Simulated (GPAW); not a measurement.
The system is Zr.

```
Zr
1.0
     3.23200    0.00000    0.00000
    -1.61600    2.79899    0.00000
     0.00000    0.00000    5.14700
Zr
2
Direct
  0.66667 0.33333 0.75000
  0.33333 0.66667 0.25000
```

```yaml
Program: GPAW 26.7.0
Task: relaxation of cell and atoms
Functional: PBEsol
Dispersion: D3
Potentials_or_basis: PAW data sets generated in the run's folder for this functional
Cutoff: 600 eV
Basis: pw
k_mesh: 8 × 8 × 5
Occupations: fermi-dirac, width 0.05 eV
Spin: no spin polarisation
```

At the start: pressure -6.3 GPa; volume 23.28 Å³/atom.

**Question.** How do energy, volume and symmetry change on relaxing?

**Answer.** Over 7 steps the energy falls by 32.2 meV/atom and the volume is 21.71 Å³/atom (-6.7 %); space group P6_3/mmc (No. 194, to 0.05 Å).

The path:
```tsv
step	energy change (eV)	largest force (eV/Å)	pressure (GPa)	volume (Å³)
1	0.0000	0.0000	-6.30	46.56
2	-0.0305	0.0000	-4.64	45.66
3	-0.0621	0.0000	0.23	43.36
4	-0.0625	0.0000	0.06	43.43
5	-0.0638	0.0000	-0.29	43.55
6	-0.0643	0.0000	-0.25	43.51
7	-0.0644	0.0000	-0.07	43.42
```

Final structure:
```yaml
crystal:
  lattice:
    - [3.13658, 0.00000, 0.00000]
    - [-1.56829, 2.71636, 0.00000]
    - [0.00000, 0.00000, 5.09619]
  atoms:
    - { symbol: Zr, position: [0.66667, 0.33333, 0.75000] }
    - { symbol: Zr, position: [0.33333, 0.66667, 0.25000] }
```

Caveat: the real-space grid changes only in steps as the cell moves; pairwise dispersion overbinds metals, which lowers pressure and volume.

Time and hardware: the PBEsol+D3 cell relaxation behind this (2 atoms in its input) took 71 s of wall time on one thread of Intel Xeon 6975P-C (Granite Rapids). The host was shared with other jobs.
